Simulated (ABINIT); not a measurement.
# Cr (Im-3m) in ABINIT: reference runs

Aim: a first look at Cr with PBEsol, on the cell as given and on a disturbed one.

Everything below comes from runs of ABINIT 10.8.3 (patched build). Logs are shortened: lines on timing, memory, paths and dates and some standing lists are left out, and cuts for length are marked. The log counts tension as positive stress, the text compression.

### Step 1. The crystal as given

Symmetry: Im-3m, No. 229, cubic system. Conventional cell: a = 2.969 Å, b = 2.969 Å, c = 2.969 Å, α = 90.00°, β = 90.00°, γ = 90.00°. Cr (site symmetry m-3m) is surrounded by 8 Cr at 2.57 Å.

### Step 2. Single point, PBEsol, collinear spin, ferromagnetic start

Input file run.abi:

```
pp_dirpath "./"
pseudos "Cr.upf"

acell 4.8587547043 4.8587547043 4.8587547043
rprim
    -0.5773502692     0.5773502692     0.5773502692
     0.5773502692    -0.5773502692     0.5773502692
     0.5773502692     0.5773502692    -0.5773502692
ntypat 1
znucl 24
natom 1
typat 1
xcart
     0.0000000000     0.0000000000     0.0000000000 Angstrom

ecut 47.0

kptopt 1
ngkpt 12 12 12
nshiftk 1
shiftk 0.0 0.0 0.0

ixc -116133

nband 12
occopt 3
tsmear 0.00183747

nsppol 2
spinat
     0.0000000000     0.0000000000     3.0000000000

nstep 100
tolvrs 1.0e-10

iomode 3
prtwf 0
prteig 0
prtebands 0
prtden 1
prtvha 1
prtvclmb 1
prtpot 1
```

Potentials or basis: PseudoDojo NC SR PBEsol v0.4.1 standard.

Run with:

```sh
$ abinit run.abi > log 2>&1
```

run.abo:

```text
.Version 10.8.3 of ABINIT
 Symmetries : space group Im -3 m (#229); Bravais cI (body-center cubic)
================================================================================
 Values of the parameters that define the memory need of the present run
     intxc =       0    ionmov =       0      iscf =       7    lmnmax =       6
     lnmax =       6     mgfft =      30  mpssoang =       3    mqgrid =    3001
     natom =       1  nloc_mem =       1    nspden =       2   nspinor =       1
    nsppol =       2      nsym =      48    n1xccc =    2501    ntypat =       1
    occopt =       3   xclevel =       2
       mpw =        1400          nfft =       27000          nkpt =          72
================================================================================
================================================================================

--------------------------------------------------------------------------------
------------- Echo of variables that govern the present computation ------------
--------------------------------------------------------------------------------
 -outvars: echo values of preprocessed input variables --------
            acell      4.8587547043E+00  4.8587547043E+00  4.8587547043E+00 Bohr
              amu      5.19961000E+01
             ecut      4.70000000E+01 Hartree
                       outvar_i_n : Printing only first  50 k-points.
              ixc     -116133
                       outvar_i_n : Printing only first  50 k-points.
         kptrlatt       12    0    0      0   12    0      0    0   12
          kptrlen      5.83050565E+01
            natom           1
            nband          12
            ngfft          30      30      30
             nkpt          72
           nspden           2
           nsppol           2
            nstep         100
             nsym          48
           ntypat           1
                       prtocc : prtvol=0, do not print more k-points.
                       1.000000  1.000000  1.000000  1.000000  1.000000  1.000000
                       1.000000  0.000000  0.000000  0.000000  0.000000  0.000000
                       1.000000  1.000000  1.000000  1.000000  1.000000  1.000000
                       1.000000  0.000000  0.000000  0.000000  0.000000  0.000000
                       1.000000  1.000000  1.000000  1.000000  1.000000  1.000000
                       1.000000  0.000000  0.000000  0.000000  0.000000  0.000000
[... 92 lines left out ...]
                       1.000000  1.000000  1.000000  1.000000  1.000000  1.000000
                       1.000000  0.000000  0.000000  0.000000  0.000000  0.000000
                       prtocc : prtvol=0, do not print more k-points.
           occopt           3
        prtebands           0
           prteig           0
           prtpot           1
         prtvclmb           1
           prtvha           1
            prtwf           0
            rprim     -5.7735026920E-01  5.7735026920E-01  5.7735026920E-01
                       5.7735026920E-01 -5.7735026920E-01  5.7735026920E-01
                       5.7735026920E-01  5.7735026920E-01 -5.7735026920E-01
          spgroup         229
           spinat      0.0000000000E+00  0.0000000000E+00  3.0000000000E+00
           tolvrs      1.00000000E-10
           tsmear      1.83747000E-03 Hartree
            typat      1
                       outvars : Printing only first  50 k-points.
            znucl       24.00000

================================================================================

 chkinp: Checking input parameters for consistency.

================================================================================
== DATASET  1 ==================================================================

--- !DatasetInfo
iteration_state: {dtset: 1, }
dimensions: {natom: 1, nkpt: 72, mband: 12, nsppol: 2, nspinor: 1, nspden: 2, mpw: 1400, }
cutoff_energies: {ecut:  47.0, pawecutdg:  -1.0, }
electrons: {nelect:   1.40000000E+01, charge:   0.00000000E+00, occopt:   3.00000000E+00, tsmear:   1.83747000E-03, }
meta: {optdriver: 0, ionmov: 0, optcell: 0, iscf: 7, paral_kgb: 0, }
...

 Real(R)+Recip(G) space primitive vectors, cartesian coordinates (Bohr,Bohr^-1):
 R(1)= -2.8052033  2.8052033  2.8052033  G(1)=  0.0000000  0.1782402  0.1782402
 R(2)=  2.8052033 -2.8052033  2.8052033  G(2)=  0.1782402  0.0000000  0.1782402
 R(3)=  2.8052033  2.8052033 -2.8052033  G(3)=  0.1782402  0.1782402  0.0000000
 Unit cell volume ucvol=  8.8298440E+01 bohr^3
 Angles (23,13,12)=  1.09471221E+02  1.09471221E+02  1.09471221E+02 degrees

 getcut: wavevector=  0.0000  0.0000  0.0000  ngfft=  30  30  30
         ecut(hartree)=     47.000   => boxcut(ratio)=   2.00070

--- Pseudopotential description ------------------------------------------------
- pspini: atom type   1  psp file is ./Cr.upf
12 -116133 2 -1 1638                          pspcod,pspxc,lmax,lloc,mmax
     nproj     2     2     2

   2.41540608E+02                                ecore*ucvol(ha*bohr**3)
--------------------------------------------------------------------------------

================================================================================

--- !BeginCycle
iteration_state: {dtset: 1, }
solver: {iscf: 7, nstep: 100, nline: 4, wfoptalg: 0, }
tolerances: {tolvrs: 1.00E-10, }
...

     iter   Etot(hartree)      deltaE(h)  residm     vres2   difmagsph maxmagsph
 ETOT  1  -88.720371685943    -8.872E+01 3.065E-01 8.727E+02 8.933E-01 8.933E-01
 ETOT  2  -88.649105298686     7.127E-02 4.159E-02 1.515E+03 9.249E-04 8.924E-01
 ETOT  3  -88.890576214823    -2.415E-01 6.523E-03 1.338E+01 5.264E-01 3.660E-01
 ETOT  4  -88.893958843034    -3.383E-03 5.769E-04 6.588E-01 1.997E-01 1.663E-01
 ETOT  5  -88.894495670242    -5.368E-04 3.818E-04 1.291E-01 1.164E-01 4.992E-02
 ETOT  6  -88.894557610150    -6.194E-05 2.721E-04 3.224E-02 4.469E-02 5.231E-03
 ETOT  7  -88.894562901663    -5.292E-06 4.183E-04 6.494E-04 3.363E-03 1.869E-03
 ETOT  8  -88.894563066169    -1.645E-07 3.537E-04 3.372E-05 2.060E-03 1.916E-04
 ETOT  9  -88.894563071984    -5.815E-09 5.524E-04 1.232E-07 1.588E-04 3.273E-05
 ETOT 10  -88.894563072025    -4.093E-11 3.833E-04 4.127E-09 3.616E-05 3.422E-06
 ETOT 11  -88.894563072026    -7.816E-13 5.428E-04 2.648E-11 4.488E-06 1.066E-06

 At SCF step   11       vres2   =  2.65E-11 < tolvrs=  1.00E-10 =>converged.

 Cartesian components of stress tensor (hartree/bohr^3)
  sigma(1 1)=  1.09944801E-03  sigma(3 2)=  0.00000000E+00
  sigma(2 2)=  1.09944801E-03  sigma(3 1)=  0.00000000E+00
  sigma(3 3)=  1.09944801E-03  sigma(2 1)=  0.00000000E+00

--- !ResultsGS
iteration_state: {dtset: 1, }
comment   : Summary of ground state results
lattice_vectors:
- [ -2.8052033,   2.8052033,   2.8052033, ]
- [  2.8052033,  -2.8052033,   2.8052033, ]
- [  2.8052033,   2.8052033,  -2.8052033, ]
lattice_lengths: [   4.85875,    4.85875,    4.85875, ]
lattice_angles: [109.471, 109.471, 109.471, ] # degrees, (23, 13, 12)
lattice_volume:   8.8298440E+01
convergence: {deltae: -7.816E-13, res2:  2.648E-11, residm:  5.428E-04, diffor: null, }
etotal    :  -8.88945631E+01
entropy   :   0.00000000E+00
fermie    :   4.21766300E-01
cartesian_stress_tensor: # hartree/bohr^3
- [  1.09944801E-03,   0.00000000E+00,   0.00000000E+00, ]
- [  0.00000000E+00,   1.09944801E-03,   0.00000000E+00, ]
- [  0.00000000E+00,   0.00000000E+00,   1.09944801E-03, ]
pressure_GPa:  -3.2347E+01
xred      :
- [  0.0000E+00,   0.0000E+00,   0.0000E+00, Cr]
cartesian_forces: # hartree/bohr
- [ -0.00000000E+00,  -0.00000000E+00,  -0.00000000E+00, ]
force_length_stats: {min:   0.00000000E+00, max:   0.00000000E+00, mean:   0.00000000E+00, }
...

 Integrated electronic and magnetization densities in atomic spheres:
 ------------------------------------------------------------------------------------------------------------
 Radius=ratsph(iatom), smearing ratsm=  0.0000. Diff(up-dn)=approximate z local magnetic moment.
    Atom    Radius    up_density   dn_density  Total(up+dn)  Diff(up-dn)
    1 Cr   2.00000     5.864670     5.864671     11.729341    -0.000001
 ------------------------------------------------------------------------------------------------------------
  Sum:                 5.864670     5.864671     11.729341    -0.000001
 Total magnetization (from the atomic spheres):               -0.000001
 Total magnetization (exact up - dn):                         -0.000001

================================================================================

 ----iterations are completed or convergence reached----

 Mean square residual over all n,k,spin=   46.848E-08; max=  54.282E-05
 reduced coordinates (array xred) for    1 atoms
       0.000000000000      0.000000000000      0.000000000000
 rms dE/dt=  0.0000E+00; max dE/dt=  0.0000E+00; dE/dt below (all hartree)
    1       0.000000000000      0.000000000000      0.000000000000

 cartesian coordinates (angstrom) at end:
    1      0.00000000000000     0.00000000000000     0.00000000000000

 cartesian forces (hartree/bohr) at end:
    1     -0.00000000000000    -0.00000000000000    -0.00000000000000
 frms,max,avg= 0.0000000E+00 0.0000000E+00   0.000E+00  0.000E+00  0.000E+00 h/b

 cartesian forces (eV/Angstrom) at end:
    1     -0.00000000000000    -0.00000000000000    -0.00000000000000
 frms,max,avg= 0.0000000E+00 0.0000000E+00   0.000E+00  0.000E+00  0.000E+00 e/A
 length scales=  4.858754704300  4.858754704300  4.858754704300 bohr
              =  2.571142261139  2.571142261139  2.571142261139 angstroms
 Fermi (or HOMO) energy (hartree) =   0.42177   Average Vxc (hartree)=  -0.48986
 Magnetization (Bohr magneton)=  9.11211229E-07
 Total spin up =  6.99999954E+00   Total spin down =  7.00000046E+00
 Eigenvalues (hartree) for nkpt=  72  k points, SPIN UP:
 kpt#   1, nband= 12, wtk=  0.00058, kpt=  0.0000  0.0000  0.0000 (reduced coord)
  -2.21051   -1.14723   -1.14723   -1.14723    0.14808    0.39623    0.39623    0.39623
   0.45956    0.45956    1.20655    1.20655
      occupation numbers for kpt#   1
   1.00000    1.00000    1.00000    1.00000    1.00000    1.00000    1.00000    1.00000
   0.00000    0.00000    0.00000    0.00000
 prteigrs : prtvol=0 or 1, do not print more k-points.

 Eigenvalues (hartree) for nkpt=  72  k points, SPIN DOWN:
 kpt#   1, nband= 12, wtk=  0.00058, kpt=  0.0000  0.0000  0.0000 (reduced coord)
  -2.21051   -1.14723   -1.14723   -1.14723    0.14808    0.39623    0.39623    0.39623
   0.45956    0.45956    1.20655    1.20655
      occupation numbers for kpt#   1
   1.00000    1.00000    1.00000    1.00000    1.00000    1.00000    1.00000    1.00000
   0.00000    0.00000    0.00000    0.00000
 prteigrs : prtvol=0 or 1, do not print more k-points.

--- !EnergyTerms
iteration_state     : {dtset: 1, }
comment             : Components of total free energy in Hartree
kinetic             :  3.81573411745363E+01
hartree             :  1.90380232833211E+01
xc                  : -1.29964091981820E+01
Ewald energy        : -6.35684539175657E+01
psp_core            :  2.73550255069490E+00
local_psp           : -6.58496163183521E+01
non_local_psp       : -6.41070793419769E+00
internal            : -8.88943203597451E+01
'-kT*entropy'       : -2.42712280988393E-04
total_energy        : -8.88945630720261E+01
total_energy_eV     : -2.41894429092062E+03
band_energy         : -9.29895575854576E+00
...

 Cartesian components of stress tensor (hartree/bohr^3)
  sigma(1 1)=  1.09944801E-03  sigma(3 2)=  0.00000000E+00
  sigma(2 2)=  1.09944801E-03  sigma(3 1)=  0.00000000E+00
  sigma(3 3)=  1.09944801E-03  sigma(2 1)=  0.00000000E+00

-Cartesian components of stress tensor (GPa)         [Pressure= -3.2347E+01 GPa]
- sigma(1 1)=  3.23468773E+01  sigma(3 2)=  0.00000000E+00
- sigma(2 2)=  3.23468773E+01  sigma(3 1)=  0.00000000E+00
- sigma(3 3)=  3.23468773E+01  sigma(2 1)=  0.00000000E+00

== END DATASET(S) ==============================================================
================================================================================

 -outvars: echo values of variables after computation  --------
            acell      4.8587547043E+00  4.8587547043E+00  4.8587547043E+00 Bohr
           etotal     -8.8894563072E+01
            fcart     -0.0000000000E+00 -0.0000000000E+00 -0.0000000000E+00
            rprim     -5.7735026920E-01  5.7735026920E-01  5.7735026920E-01
                       5.7735026920E-01 -5.7735026920E-01  5.7735026920E-01
                       5.7735026920E-01  5.7735026920E-01 -5.7735026920E-01
           strten      1.0994480110E-03  1.0994480110E-03  1.0994480110E-03
                       0.0000000000E+00  0.0000000000E+00  0.0000000000E+00
 Calculation completed.
```

It took 62 s on 1 thread of Arm Neoverse V1, shared host; peak memory 0.1 GiB.

What came out:

```yaml
Free_energy: -2418.9443 eV
Pressure: -32.3 GPa
Band_gap_on_the_k_mesh: none (metal or under the smearing width)
Net_moment: 0.00 μB per cell
Valence_electrons_inside_the_program's_atomic_spheres: Cr 11.73 (radii [1.0584] Å)
```

Caveat: the starting moments collapsed, and a magnetic state may lie lower; the pressure on the cell as given is tens of GPa.

### Step 3. Single point, PBEsol, collinear spin, ferromagnetic start (cell strained at random at fixed volume)

Input file run.abi:

```
# Pseudopotentials
pp_dirpath "./"
pseudos "Cr.upf"

# Structure
acell 3*1.0
rprim
    -2.7979738535     2.7829354130     2.6886116233
     2.9273199376    -2.8278258571     2.8628462617
     2.7720827159     2.8019347195    -2.7335001776
ntypat 1
znucl 24
natom 1
typat 1
xcart
    -0.0514308647    -0.0175004899     0.0355174334 Angstrom
chkprim 0
chksymtnons 0
tolsym 1.0e-6

# Plane-wave basis
ecut 47.0

# k points
kptopt 1
ngkpt 12 12 12
nshiftk 1
shiftk 0.0 0.0 0.0

# Exchange and correlation
ixc -116133

# Bands and occupations
nband 12
occopt 3
tsmear 0.00183747

# Spin
nsppol 2
spinat
     0.0000000000     0.0000000000     3.0000000000

# SCF cycle
nstep 100
tolvrs 1.0e-10

# Output
iomode 3
prtwf 0
prtden 0
prteig 0
prtebands 0
enunit 2
```

Potentials or basis: PseudoDojo NC SR PBEsol v0.4.1 standard.

Run with:

```sh
$ mpirun --bind-to none -np 4 abinit run.abi > log 2>&1
```

Run time: 3.1 min. Hardware: 4 MPI ranks of Arm Neoverse V2, shared host; peak memory 0.72 GiB.

It converged, with:

| Quantity | Value |
| --- | --- |
| Free energy | -2418.9354 eV |
| Pressure | -32.1 GPa |
| Band gap on the k mesh | none (metal or under the smearing width) |
| Net moment | 0.00 μB per cell |
| Valence electrons inside the program's atomic spheres | Cr 11.74 (radii [1.0584] Å) |

Stress tensor (GPa, compression positive):
```
-35.94   0.25  -2.61
  0.25 -30.80   0.77
 -2.61   0.77 -29.48
```

Levels at points of the mesh, in eV from the Fermi level:
Spin up:
```csv
k point,band 3,band 4,band 5,band 6,band 7,band 8,band 9,band 10,band 11,band 12
"(0.00, 0.00, 0.00)",-42.70,-42.67,-7.46,-0.95,-0.78,-0.43,0.95,1.12,20.64,21.36
"(0.50, 0.00, 0.00)",-42.94,-42.71,-3.87,-2.15,1.08,1.09,1.30,2.56,8.86,15.56
"(0.00, 0.50, 0.00)",-42.87,-42.68,-3.90,-2.08,0.40,1.07,1.44,2.37,8.07,16.61
"(0.50, 0.50, 0.00)",-42.89,-42.70,-3.87,-1.96,0.66,0.94,1.29,2.45,8.38,16.35
"(0.00, 0.00, 0.50)",-42.92,-42.70,-3.87,-1.94,0.81,0.91,1.24,2.51,8.54,16.01
"(0.50, 0.00, 0.50)",-42.95,-42.74,-3.86,-1.92,0.83,1.16,1.18,2.63,8.96,15.82
"(0.00, 0.50, 0.50)",-42.91,-42.70,-3.88,-2.19,0.81,1.16,1.40,2.46,8.55,15.95
"(0.50, 0.50, 0.50)",-43.15,-43.10,-3.67,-3.60,1.93,2.20,2.38,8.96,9.63,9.88
```
Spin down:
| k point | band 5 | band 6 | band 7 | band 8 | band 9 | band 10 |
| --- | --- | --- | --- | --- | --- | --- |
| (0.00, 0.00, 0.00) | -7.46 | -0.95 | -0.78 | -0.43 | 0.95 | 1.12 |
| (0.50, 0.00, 0.00) | -3.87 | -2.15 | 1.08 | 1.09 | 1.30 | 2.56 |
| (0.00, 0.50, 0.00) | -3.90 | -2.08 | 0.40 | 1.07 | 1.44 | 2.37 |
| (0.50, 0.50, 0.00) | -3.87 | -1.96 | 0.66 | 0.94 | 1.29 | 2.45 |
| (0.00, 0.00, 0.50) | -3.87 | -1.94 | 0.81 | 0.91 | 1.24 | 2.51 |
| (0.50, 0.00, 0.50) | -3.86 | -1.92 | 0.83 | 1.16 | 1.18 | 2.63 |
| (0.00, 0.50, 0.50) | -3.88 | -2.19 | 0.81 | 1.16 | 1.40 | 2.46 |
| (0.50, 0.50, 0.50) | -3.67 | -3.60 | 1.93 | 2.20 | 2.38 | 8.96 |

Caveat: the cell as given lies far from equilibrium; the starting moments collapsed, and a magnetic state may lie lower.
